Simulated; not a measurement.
**Structure optimisation: scandium, hcp**

Level of theory: DFT, LDA (PW92), plane waves (420 eV) with PAW, scalar-relativistic. The PAW files were generated under PBE, with cores re-solved for the functional.

k-point mesh 11×11×6, Fermi-Dirac smearing 0.1 eV, no spin polarisation. Cell and atoms relax.

Starting structure:

```
CELL_PARAMETERS angstrom
3.30900 0.00000 0.00000
-1.65450 2.86568 0.00000
0.00000 0.00000 5.27330
ATOMIC_POSITIONS crystal
Sc 0.33333 0.66667 0.25000
Sc 0.66667 0.33333 0.75000
```

Problem. What cell does the relaxation end in?

Solution. P6_3/mmc with a = 3.227 Å, c = 5.009 Å (c/a = 1.552); 22.59 Å³ per atom against 25.00 at the start (-9.7 %).

Problem. How much energy does the relaxation gain?

Solution. 44.3 meV per atom.

Path of the relaxation (the plane waves are chosen anew near the end, which can shift the energy a little):

```json
{"step": "0", "E − E(final) (meV/atom)": "44.26", "V (Å³/atom)": "25.002", "P (GPa)": "-5.17", "max force (eV/Å)": "0.000"}
{"step": "1", "E − E(final) (meV/atom)": "1.40", "V (Å³/atom)": "22.228", "P (GPa)": "1.01", "max force (eV/Å)": "0.000"}
{"step": "2", "E − E(final) (meV/atom)": "-0.07", "V (Å³/atom)": "22.614", "P (GPa)": "-0.08", "max force (eV/Å)": "0.000"}
{"step": "3", "E − E(final) (meV/atom)": "-0.12", "V (Å³/atom)": "22.587", "P (GPa)": "-0.01", "max force (eV/Å)": "0.000"}
{"step": "4", "E − E(final) (meV/atom)": "0.00", "V (Å³/atom)": "22.587", "P (GPa)": "-0.01", "max force (eV/Å)": "0.000"}
```

The run behind this (2 atoms in its input) needed 17 s of wall time on one thread (processor not recorded). The program was a development build.
